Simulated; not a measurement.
Space group Pm-3m (No. 221). a = 3.830 Å, b = 3.830 Å, c = 3.830 Å, α = 90.00°, β = 90.00°, γ = 90.00°
```
atom site symmetry x y z
   V    3c    4/mm.m  0.0000  0.5000  0.5000
  Pt    1a m-3m  0.0000  0.0000  0.0000
```

Equation of state of this V₃Pt structure (not necessarily the ground state), with shape and atoms relaxed at each volume where symmetry leaves them free. It has no gap at any of these volumes. Method: DFT PBE, scalar-relativistic, plane waves, PAW.

Plane waves to 420 eV, a k mesh through Γ of 12×12×12 on the computed 4-atom cell and Gaussian smearing (0.10 eV); no spin polarisation.

| V (Å³/atom) | E − E(largest V) (meV/atom) | P (GPa) |
| --- | --- | --- |
| 12.360 | 87.92 | 35.49 |
| 12.782 | 9.75 | 24.39 |
| 13.203 | -41.47 | 14.93 |
| 13.625 | -69.71 | 6.87 |
| 14.046 | -78.37 | 0.00 |
| 14.467 | -70.33 | -5.85 |
| 14.889 | -48.09 | -10.81 |
| 15.451 | 0.00 | -16.28 |

Q: Fit a third-order Birch–Murnaghan equation to E(V).

A: V0 = 14.04 Å³/atom, B0 = 211 GPa, B0' = 4.3.

Spin-orbit coupling is left out, which matters for the bands of heavy elements.

Wall time of the runs with 4 atoms in the input, where recorded: PBE single point (7 runs), 7.9 to 13 s each on one thread (processor not recorded); PBE cell relaxation, 18 s on 2 threads of Arm Neoverse V1. Each time covers all that its run computed. Some hosts were shared, so the times are rough. The program was a development build.
